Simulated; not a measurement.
The calculation used DFT PBE, scalar-relativistic, plane waves, PAW. Settings: cutoff 420 eV, Γ-centred meshes spaced at most about 0.3 Å⁻¹, and about 0.25 Å⁻¹ or finer for metals (2π included), Gaussian smearing. No spin polarisation.

Temperature and zero-point effects are left out.

Two relaxed structures of CoSn2:

A.

```xyz
3
Lattice="4.4179 0.0000 0.0000 0.0000 4.4179 0.0000 0.0000 0.0000 3.1256" Properties=species:S:1:pos:R:3 pbc="T T T"
Co    0.0000    0.0000    1.5628
Sn    0.0000    2.2089    0.0000
Sn    2.2089    0.0000    0.0000
```

B.

```xyz
6
Lattice="-3.0884 3.0884 3.2268 3.0884 -3.0884 3.2268 3.0884 3.0884 -3.2268" Properties=species:S:1:pos:R:3 pbc="T T T"
Co    0.0000    0.0000    5.0686
Co    0.0000    0.0000    1.3850
Sn    1.6062    1.6062    0.0000
Sn    1.4822    1.4822    3.2268
Sn    1.4822   -1.4822    3.2268
Sn   -1.4822    1.4822    3.2268
```

Question: Which is lower in energy, and by how much?

Answer: They are level within the accuracy (2 meV/atom apart, with B the lower in these runs). A has space group P4/mmm (No. 123), 20.3 Å³/atom and no gap on its mesh; B has space group I4/mmm (No. 139), 20.5 Å³/atom and no gap. Counting all near atoms (those within 1.25 times the shortest distance at each site; a plus sign parts nearer from farther groups), A has Co 8+2, Sn 4+6 and B has Co 9, Sn 10. Even the lower one lies +0.17 eV/atom against the reference forms of the elements (uncorrected), so neither is stable at this level. In A, around Co lie 8 Sn at 2.71 Å and 2 Co at 3.13 Å; around Sn lie 4 Co at 2.71 Å and 6 Sn at 3.12–3.13 Å. In B, around Co lie 8 Sn at 2.66–2.79 Å and 1 Co at 2.77 Å; Sn is surrounded by 4 Co at 2.66–2.79 Å, 2 Sn at 2.96 Å and 4 Sn at 3.21–3.23 Å. Both come from invented guesses. Shaken at random and relaxed again, A came back. The lowest form computed isn't among them: it has space group I4/mcm (No. 140), 18.6 Å³/atom, is reached from a cell as deposited in COD and lies 206 meV/atom below the best shown.

The k mesh leaves some 4 meV/atom of noise in the energy of each metallic cell. Cells without such a test can be saddle points. Some candidate types were left out of the draw beforehand, so a known form may be missing.

Both structures are variants of one framework: a CsCl-like array of Sn cubes in which Co fills alternate columns and leaves the others empty. In A the Co atoms are evenly spaced along each column at 3.13 Å; in B they pair up at 2.77 Å, with neighbouring columns in antiphase. The near-degeneracy suggests that the Co–Co bonding gained within a pair is offset by the lost contact between pairs and the distortion of the Sn cubes. A's return after shaking says little about this pairing if the test kept its three-atom cell, which cannot hold the doubled period.

The much lower I4/mcm form fits the known CuAl2-type structure of CoSn2, where Co sits in square antiprisms of Sn that share faces in chains. Its smaller volume points to the probable weakness of A and B: the empty Sn cubes cost space without adding Co–Sn bonds. The positive energies against the elements therefore count against this framework, not against CoSn2 as a compound.
